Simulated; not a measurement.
NaF with Rb replacing Na, one structure, two calculations

Cell: a supercell of NaF (rock salt type, Fm-3m) built from a Materials Project structure (computed, not necessarily an observed phase), with the ions relaxed around the defect (PBE).

Space group Fm-3m (No. 225); a = 13.7154 Å.

```
site  Wyckoff  site symmetry       x       y       z
  Rb       4a           m-3m  0.0000  0.0000  0.0000
 Na2      48h           m.m2  0.1687  0.1687  0.0000
 Na5      32f            .3m  0.3336  0.1664  0.1664
Na15      24e           4m.m  0.5000  0.5000  0.3381
 F28      32f            .3m  0.1664  0.1664  0.1664
 F30      24e           4m.m  0.5000  0.5000  0.1826
 F32      48i           m.m2  0.5000  0.3336  0.3336
 F41       4b           m-3m  0.5000  0.5000  0.5000
```

One atom of each set is listed; the run and its k-mesh use a cell of 54 atoms with edges of 9.70, 9.70, 9.70 Å.

First run. Level of theory: DFT, PBE, plane waves and PAW, scalar-relativistic, 420 eV cutoff, Γ-centred 3×3×3 k-points, Fermi–Dirac smearing 0.01 eV.

```
site  V_zz (10²¹ V/m²)     η
  Rb              0.00     –
 Na2              0.48  0.76
Na15             -0.77  0.00
 F28              0.23  0.00
 F30             -2.18  0.00
 F32             -0.67  0.26
```

Second run. The same atoms and settings, except that the functional is r2SCAN and the cutoff is 500 eV.

Task: Given the first result, estimate the second.

Result: 

```tsv
site	V_zz	η	change of V_zz
Rb	0.00	–	0.00
Na2	0.50	0.73	+0.02
Na15	-0.79	0.00	-0.02
F28	0.26	0.00	+0.03
F30	-2.46	0.00	-0.28
F32	-0.68	0.25	-0.01
```

The largest change of V_zz is on F30, from -2.18 to -2.46. In per cent, |V_zz| changes by +3 on Na, +2 to +13 on F (all sites that start above 0.5). Other sites with |V_zz| of 0.02 or less aren't listed.

The defect repeats with the cell of 54 atoms, so it feels its images: sites between two images don't show the values beside a lone defect, and zeros or small values of η there can come from the images' arrangement. The relaxation keeps the site symmetry m-3m of the start, so the impurity can't leave its site; a start off the site could end lower. Without spin–orbit coupling (the program notes it for Rb) the gradients can shift by some per cent, and by up to a factor of two, as the program warns.
For the first run: The cell keeps the host's lattice, where the PBE pressure is 7 GPa.

Of two timed runs behind this (inputs of 54 atoms), the shorter took 3.2 min of wall time and the longer 5.6 min, on one thread of Arm Neoverse V1. Launch command: `dft run input.yaml --threads 1 --pin off --max-ram 3072MiB --backend cpu --events-out ev --progress --plain --runs-dir out`. The machines were shared with other jobs. The program was a development build.
